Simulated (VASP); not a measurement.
# TlCl (Fm-3m) in VASP: notebook, part 2 of 2

VASP 6.6.1. The steps go on from the part before.

## 3. Single point, PBE

The input, INCAR:

```
SYSTEM = TlCl
PREC     = Accurate       ! precision mode
ENCUT    = 520            ! plane-wave cutoff, eV
EDIFF    = 1E-6           ! SCF threshold, eV
ISMEAR   = 0              ! smearing method
SIGMA    = 0.02           ! smearing width, eV
LREAL    = .FALSE.        ! projectors in reciprocal space
LASPH    = .TRUE.         ! aspherical terms in the spheres
NELM     = 80             ! most SCF steps
ALGO     = Fast           ! electronic algorithm
ISIF     = 2              ! what is computed and relaxed
LWAVE    = .FALSE.        ! write WAVECAR
LCHARG   = .FALSE.        ! write CHGCAR
GGA      = PE             ! functional
NBANDS   = 17             ! bands
```

The input, KPOINTS:

```
regular mesh
0
G
  8 8 8
  0 0 0
```

The input, POSCAR:

```
TlCl
1.0
    0.0000000000      3.2644792675      3.2644792675
    3.2644792675      0.0000000000      3.2644792675
    3.2644792675      3.2644792675      0.0000000000
Tl Cl
1 1
Direct
    0.0000000000      0.0000000000      0.0000000000
    0.5000000000      0.5000000000      0.5000000000
```

Potentials or basis: VASP PAW PBE potentials, release 64 (Tl_d, Cl).

Started as:

```sh
$ cat potpaw_PBE.64/Tl_d/POTCAR potpaw_PBE.64/Cl/POTCAR > POTCAR
$ mpirun -np 1 vasp_std > vasp.out
```

OUTCAR:

```text
SYSTEM = TlCl
   PREC = Accurate
   ENCUT = 520
   EDIFF = 1E-6
   ISMEAR = 0
   LREAL = .FALSE.
   LASPH = .TRUE.
   NELM = 80
   ISIF = 2
   GGA = PE

 ion  position               nearest neighbor table
   1  0.000  0.000  0.000-   2 3.26   2 3.26   2 3.26   2 3.26   2 3.26   2 3.26
   2  0.500  0.500  0.500-   1 3.26   1 3.26   1 3.26   1 3.26   1 3.26   1 3.26

  LATTYP: Found a face centered cubic cell.
 ALAT       =     6.5289585350

  Lattice vectors:

 A1 = (   0.0000000000,   3.2644792675,   3.2644792675)
 A2 = (   3.2644792675,   0.0000000000,   3.2644792675)
 A3 = (   3.2644792675,   3.2644792675,   0.0000000000)

Analysis of symmetry for initial positions (statically):
=====================================================================
 Subroutine PRICEL returns:
 Original cell was already a primitive cell.

 Routine SETGRP: Setting up the symmetry group for a
 face centered cubic supercell.

 Subroutine GETGRP returns: Found 48 space group operations
 (whereof 48 operations were pure point group operations)
 out of a pool of 48 trial point group operations.

The static configuration has the point symmetry O_h .

Analysis of symmetry for dynamics (positions and initial velocities):
=====================================================================
 Subroutine PRICEL returns:
 Original cell was already a primitive cell.

 Routine SETGRP: Setting up the symmetry group for a
 face centered cubic supercell.

 Subroutine GETGRP returns: Found 48 space group operations
 (whereof 48 operations were pure point group operations)
 out of a pool of 48 trial point group operations.

The dynamic configuration has the point symmetry O_h .

 Subroutine INISYM returns: Found 48 space group operations
 (whereof 48 operations are pure point group operations),
 and found     1 'primitive' translations

----------------------------------------------------------------------------------------

                                     Primitive cell

[... 106 lines left out ...]
   EFERMI_NEDOS =   21; number of points for ismear=-14 and -15
   IALGO  =     68    algorithm
   IMIX   =      4    mixing-type and parameters
     AMIX     =   0.40;   BMIX     =  1.00
     AMIX_MAG =   1.60;   BMIX_MAG =  1.00
  volume/ion in A,a.u.               =      34.79       234.77
  Fermi-wavevector in a.u.,A,eV,Ry     =   1.080424  2.041705 15.882301  1.167316
  Thomas-Fermi vector in A             =   2.216415
   LORBIT       =      0    0 simple, 1 ext, 2 COOP (PROOUT), +10 PAW based schemes
   GGA     = PE    functional components
   LHFCALC =     F    Hartree Fock is set to
   AEXX    =    0.0000 exact exchange contribution
   IVDW    =     0    specifies the selected vdW correction
   LEPSILON=     F    determine dielectric tensor
   LRPA    =     F    only Hartree local field effects (RPA)
 non-spin polarized calculation
 RMM-DIIS sequential band-by-band and
 Gauss-broadening in eV      SIGMA  =   0.02
  energy-cutoff  :      520.00
  volume of cell :       69.58
 maximum number of plane-waves:      1895
 NGX is ok and might be reduce to    36
   NGX = 17   NGY = 17   NGZ = 17

 number of electron      20.0000000 magnetization

 Free energy of the ion-electron system (eV)
  ---------------------------------------------------
  ext. energy  EPLUGINS =         0.00000000
  ---------------------------------------------------
  free energy    TOTEN  =        -6.11021731 eV

  energy without entropy =       -6.11021731  energy(sigma->0) =       -6.11021731

 E-fermi :   1.3220     XC(G=0):  -7.9840

 val. band max:        1.1749086865   @ k =   0.5000   0.0000   0.0000
 cond. band min:       3.7362414344   @ k =   0.5000   0.0000   0.0000
 fundamental gap:      2.5613327480
 Fermi energy:         1.3220113180

 k-point     1 :       0.0000    0.0000    0.0000
  band No.  band energies     occupation
      1     -12.3985      2.00000
      2      -8.5205      2.00000
      3      -8.5205      2.00000
      4      -8.5205      2.00000
      5      -8.4986      2.00000
      6      -8.4986      2.00000
[... 457 lines left out ...]
      4      -8.5092      2.00000
      5      -8.4804      2.00000
      6      -8.4637      2.00000
[... 9 lines left out ...]
     16      13.2857      0.00000
     17      13.5384      0.00000

 [... further k-points ...]
[... 5 lines left out ...]
  --------------------------------------------------------------------------------------
  -------------------------------------------------------------------------------------
  Total       -0.0134729     -0.0134729     -0.0134729      0.0000000      0.0000000     -0.0000000
  in kB       -0.3102404     -0.3102404     -0.3102404      0.0000000      0.0000000     -0.0000000
  external PRESSURE =      -0.3102404 kB  Pullay stress =       0.0000000 kB

 VOLUME and BASIS-vectors are now :
 -----------------------------------------------------------------------------
  energy-cutoff  :      520.00
  volume of cell :       69.58
      direct lattice vectors                 reciprocal lattice vectors
     0.000000000  3.264479268  3.264479268    -0.153163785  0.153163785  0.153163785
     3.264479268  0.000000000  3.264479268     0.153163785 -0.153163785  0.153163785
     3.264479268  3.264479268  0.000000000     0.153163785  0.153163785 -0.153163785

 POSITION                                       TOTAL-FORCE (eV/Angst)
 -----------------------------------------------------------------------------------
      0.00000      0.00000      0.00000         0.000000      0.000000      0.000000
      3.26448      3.26448      3.26448        -0.000000     -0.000000     -0.000000
 -----------------------------------------------------------------------------------
    total drift:                                0.000000      0.000000      0.000000

  FREE ENERGIE OF THE ION-ELECTRON SYSTEM (eV)
  ---------------------------------------------------
  free  energy   TOTEN  =        -6.1102173066 eV

  energy  without entropy=       -6.1102173066  energy(sigma->0) =       -6.11021731
```

OSZICAR:

```text
N       E                     dE             d eps       ncg     rms          rms(c)
DAV:   1     0.103915163320E+03    0.10392E+03   -0.95872E+03   994   0.100E+03
DAV:   2    -0.147165536757E+01   -0.10539E+03   -0.10163E+03  1202   0.222E+02
DAV:   3    -0.648471588202E+01   -0.50131E+01   -0.50023E+01  1185   0.428E+01
DAV:   4    -0.652596237966E+01   -0.41246E-01   -0.41241E-01  1321   0.452E+00
DAV:   5    -0.652654590567E+01   -0.58353E-03   -0.58351E-03  1266   0.511E-01    0.316E+00
RMM:   6    -0.612318408889E+01    0.40336E+00   -0.52562E-01  1090   0.265E+00    0.187E+00
RMM:   7    -0.610568967268E+01    0.17494E-01   -0.12930E-01  1144   0.127E+00    0.132E+00
RMM:   8    -0.611385303516E+01   -0.81634E-02   -0.34415E-02  1051   0.119E+00    0.565E-01
RMM:   9    -0.611041425442E+01    0.34388E-02   -0.26259E-03  1158   0.313E-01    0.338E-01
RMM:  10    -0.611007641567E+01    0.33784E-03   -0.44616E-03  1149   0.289E-01    0.662E-02
RMM:  11    -0.611024394842E+01   -0.16753E-03   -0.29957E-04  1097   0.920E-02    0.794E-02
RMM:  12    -0.611024286175E+01    0.10867E-05   -0.50637E-05  1156   0.413E-02    0.497E-02
RMM:  13    -0.611021894002E+01    0.23922E-04   -0.35391E-05  1156   0.310E-02    0.167E-02
RMM:  14    -0.611021721640E+01    0.17236E-05   -0.15071E-05  1024   0.201E-02    0.455E-03
RMM:  15    -0.611021730657E+01   -0.90175E-07   -0.88070E-07   860   0.594E-03
   1 F= -.61102173E+01 E0= -.61102173E+01  d E =-.282358E-27
```

Run time: 26 s. Hardware: 1 thread of AMD EPYC 9R45 (Zen 5), shared host; peak memory 0.18 GiB.

Results:

```
Free energy            : -6.1102 eV
Pressure               : 0.0 GPa
Band gap on the k mesh : 2.56 eV, direct
```

Caveat: spin-orbit coupling is left out, which as a rule narrows the gap of such compounds by several tenths of an eV. A k mesh can miss the band edges.

## 4. Relaxation of cell and atoms, PBE

This run uses another cell than the first one, of 33.37 Å³/atom, 0.959 times its volume.

The input, INCAR:

```
SYSTEM = TlCl
ALGO = Normal
EDIFF = 1E-6
EDIFFG = -0.005
ENCUT = 600
GGA = PE
IBRION = 2
ISIF = 3
ISMEAR = 0
LASPH = .TRUE.
LCHARG = .FALSE.
LREAL = .FALSE.
LWAVE = .FALSE.
NELM = 60
NSW = 100
PREC = Accurate
SIGMA = 0.02
```

The input, KPOINTS:

```
k-points
0
G
  8 8 8
  0 0 0
```

The input, POSCAR:

```
TlCl
1.0
    0.0000000000      3.2195507644      3.2195507644
    3.2195507644      0.0000000000      3.2195507644
    3.2195507644      3.2195507644      0.0000000000
Tl Cl
1 1
Direct
    0.0000000000      0.0000000000      0.0000000000
    0.5000000000      0.5000000000      0.5000000000
```

Started as:

```sh
$ cat potpaw_PBE.64/Tl_d/POTCAR potpaw_PBE.64/Cl/POTCAR > POTCAR
$ mpirun -np 1 vasp_std > vasp.out
```

Run time: 45 s. Hardware: 1 thread of AMD EPYC 9R45 (Zen 5), shared host; peak memory 0.2 GiB.

The run converged. Its results:

- Free energy: -6.1100 eV
- Relaxed volume: 34.78 Å³/atom
- Relaxed cell: a = 4.616 Å, b = 4.616 Å, c = 4.616 Å, α = 60.00°, β = 60.00°, γ = 60.00°
- Space group after relaxing (to 0.05 Å): Fm-3m (No. 225)
- Energy gained by relaxing: 3.6 meV/atom
- Ionic steps: 4
- Pressure after relaxing: 0.0 GPa
- Band gap on the k mesh: 2.56 eV, direct

The path:
```
step  energy change (eV)  largest force (eV/Å)  pressure (GPa)  volume (Å³)
   1              0.0000                0.0000            0.84        66.74
   2             -0.0061                0.0000            0.30        68.46
   3             -0.0072                0.0000            0.05        69.36
   4             -0.0072                0.0000            0.01        69.55
```

Final structure:
```
Tl Cl
1.0
     0.00000    3.26405    3.26405
     3.26405    0.00000    3.26405
     3.26405    3.26405    0.00000
Tl Cl
1 1
Direct
  0.00000 0.00000 0.00000
  0.50000 0.50000 0.50000
```

Levels at points of the mesh, in eV from the valence-band top:
| k point | band 7 | band 8 | band 9 | band 10 | band 11 | band 12 | band 13 | band 14 |
| --- | --- | --- | --- | --- | --- | --- | --- | --- |
| (0.00, 0.00, 0.00) | -3.92 | -1.62 | -1.62 | -1.62 | 6.82 | 6.82 | 6.82 | 9.05 |
| (0.50, 0.00, 0.00) | -4.77 | -1.48 | -1.48 | 0.00 | 2.56 | 4.85 | 4.85 | 9.42 |
| (0.50, 0.50, 0.00) | -3.44 | -2.74 | -2.04 | -2.04 | 4.99 | 6.17 | 6.17 | 6.68 |

Caveat: spin-orbit coupling is left out, which as a rule narrows the gap of such compounds by several tenths of an eV. Expect the measured gap to be larger: semilocal functionals such as PBE lack the derivative discontinuity.

## 5. Summary

| task | level | cell | cutoff (eV) | gap on the mesh (eV) | pressure (GPa) |
| --- | --- | --- | --- | --- | --- |
| single point | r2SCAN | functional r2SCAN, strained and moved within the space group | 520 | 2.26 | 3.2 |
| single point | PBE | Fm-3m, 34.79 Å³/atom | 520 | 2.56 | 0.0 |
| relaxation of cell and atoms | PBE | relaxed | 600 | 2.56 | 0.0 |

Alike in all rows: potentials or basis VASP PAW PBE potentials, release 64 (Tl_d, Cl); no spin polarisation; k mesh 8 × 8 × 8; smearing gaussian 0.02 eV.

Caveats: spin-orbit coupling is left out, which as a rule narrows the gap of such compounds by several tenths of an eV; the PAW data sets were made with another functional, which shifts forces and pressure a little (some runs).

Absolute energies hang on the potentials; compare differences alone.
